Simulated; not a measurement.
# PbI2 under changes of volume

One of the cells (41.788 Å³/atom); the others are scaled copies at fixed shape and fractional positions:

```xyz
3
Lattice="4.5550 0.0000 0.0000 -2.2775 3.9447 0.0000 0.0000 0.0000 6.9770" Properties=species:S:1:pos:R:3 pbc="T T T"
Pb    0.0000    0.0000    0.0000
I     2.2775    1.3149    5.1281
I     0.0000    2.6298    1.8489
```

```yaml
Program: an electronic-structure code
Functional: PBEsol
Potentials_or_basis: all-electron LAPW, scalar-relativistic
Cutoff: 163 eV (chosen from the basis error)
Basis_error_allowed: 0.002 eV/atom
k_mesh: 7 × 7 × 4
Occupations: fermi-dirac, width 0.05 eV
Spin: no spin polarisation
```

```tsv
volume (Å³/atom)	energy over the lowest point (meV/atom)	pressure (GPa)	gap on the mesh (eV)	largest force (eV/Å)
39.281	15.45	2.0	2.04	0.346
40.117	?	?	?	?
40.953	1.79	0.6	2.09	0.113
41.788	0.00	0.1	2.12	0.009
42.624	1.08	-0.5	2.13	0.087
43.460	4.73	-0.9	2.15	0.175
44.296	10.65	-1.3	2.16	0.258
```

Problem. What does the run at 40.117 Å³/atom give?

Solution. Energy over the lowest point 6.83 meV/atom; pressure 1.3 GPa; gap on the mesh 2.07 eV; largest force 0.225 eV/Å.

Worked out: A Birch-Murnaghan fit of order 3 (a polynomial in V^(-2/3)) to the other rows has its minimum at 41.88 Å³/atom with B0 = V·E''(V) = 27 GPa and B' = 4.8 at fixed shape and positions, which overstates the stiffness. It gives 6.81 meV/atom at 40.117 Å³/atom, against the run's 6.83, and -dE/dV = 1.3 GPa, against 1.3. A parabola through the other rows of the gap, of slope 1.29 eV per unit of ln V (its deformation potential) there, gives 2.07 eV, against the run's 2.07.

Energies are extrapolated to zero smearing.

Caveats: spin-orbit coupling is left out, which as a rule narrows the gap of such compounds by several tenths of an eV; an odd mesh through Γ misses points on the zone boundary, where band edges often lie; this functional lacks dispersion, which binds the layers, so the pressure and a relaxed spacing across them are unreliable.

Time and hardware: 7 timed runs behind this (PBEsol single point; inputs of 3 atoms) needed 15 to 18 s of wall time each (median 16 s), on 2 threads of AMD EPYC 7R43 (Zen 3). Launch command: `dft run input.yaml --threads 2 --pin off --max-ram 6144MiB --backend cpu --events-out ev --progress --plain --runs-dir out`. The hosts were shared with other jobs. The program was a development build.
